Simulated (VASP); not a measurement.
Input of a VASP 6.6.1 run:

Contents of INCAR:

```
SYSTEM = HgS
PREC = Accurate
ENCUT = 520
EDIFF = 1E-6
ISMEAR = 0
SIGMA = 0.03
LREAL = .False.
LASPH = .True.
NELM = 80
ALGO = Normal
ISIF = 2
LWAVE = .False.
LCHARG = .False.
GGA = PE
NBANDS = 16
```

KPOINTS

```
Automatic mesh
0
Gamma
  8 8 8
  0 0 0
```

Contents of POSCAR:

```
HgS
1.0
    0.0000000000      2.9258500000      2.9258500000
    2.9258500000      0.0000000000      2.9258500000
    2.9258500000      2.9258500000      0.0000000000
Hg S
1 1
Direct
    0.0000000000      0.0000000000      0.0000000000
    0.7500000000      0.7500000000      0.7500000000
```

Potentials or basis: VASP PAW PBE potentials, release 64 (Hg, S).

Command:

```sh
$ cat potpaw_PBE.64/Hg/POTCAR potpaw_PBE.64/S/POTCAR > POTCAR
$ mpirun -np 1 vasp_std > vasp.out
```

Q: Predict the band gap on the k mesh.

A: None (metal or under the smearing width).

Q: Estimate the pressure.

A: 4.6 GPa.

The run has no spin-orbit coupling, so splittings on Hg are missing.

Run time: the PBE single point behind this (2 atoms in its input) needed 25 s of wall time on one MPI rank of AMD EPYC 7R43 (Zen 3). The host was shared with other jobs, which can slow a run.
